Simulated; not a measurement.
Runs of the program on BaAs2Pd2. Symmetry: P4/mmm, No. 123, tetragonal system. Conventional cell: a = 4.376 Å, b = 4.376 Å, c = 5.785 Å, α = 90.00°, β = 90.00°, γ = 90.00°. Around Ba (site symmetry 4/mmm) lie 8 As at 3.48 Å and 8 Pd at 3.63 Å. Pd (site symmetry mmm) has 4 As at 2.55 Å as nearest neighbours. As (site symmetry 4mm) is surrounded by 4 Pd at 2.55 Å and 1 As at 2.60 Å. The cell is a database's computed one.

```tsv
task	level	cell	smearing	gap on the mesh (eV)	pressure (GPa)	relaxed volume (Å³/atom)
relaxation of cell and atoms	PBE+D4	relaxed	fermi-dirac 0.05 eV	none	0.0	21.48
relaxation of cell and atoms	PBEsol+D4	relaxed	fermi-dirac 0.05 eV	-	0.0	(a)
relaxation of cell and atoms	BLYP+D3(BJ)	relaxed	fermi-dirac 0.05 eV	-	0.0	21.34
single point	PBE	as given	gaussian 0.013 eV	none	2.5	-
relaxation of cell and atoms	BLYP+D4	relaxed	fermi-dirac 0.05 eV	-	0.0	(b)
```

Alike in all rows: potentials or basis built-in PAW; no spin polarisation; k mesh 6 × 6 × 5; cutoff (eV) 420.

Q: Estimate the missing entries.

A: (a) 20.61; (b) 22.32.

Caveats: the plane-wave basis is chosen anew once the cell has moved, so the energies of steps on either side of that aren't comparable (some runs); the PAW data sets come from PBE, with cores solved anew for the run's functional, which leaves a small shift of forces and pressure (some runs); pairwise dispersion overbinds metals, which lowers pressure and volume (some runs).

A k mesh can miss the band edges, and the runs leave out spin-orbit coupling on As, Ba, Pd.

A gap of «none» marks a metal or a gap under the smearing width.

Wall times with 5 atoms in the input: PBE single point, 3.7 s; BLYP+D4 cell relaxation, 14 s; BLYP+D3(BJ) cell relaxation, 15 s; PBE+D4 cell relaxation, 16 s; PBEsol+D4 cell relaxation, 25 s. They ran on 2 threads of various Intel Xeon processors. Launch command: `dft run input.yaml --threads 2 --pin off --max-ram 5632MiB --backend cpu --events-out ev --progress --plain --runs-dir out`. This isn't a like-for-like benchmark. The hosts were shared with other jobs. The program was a development build.
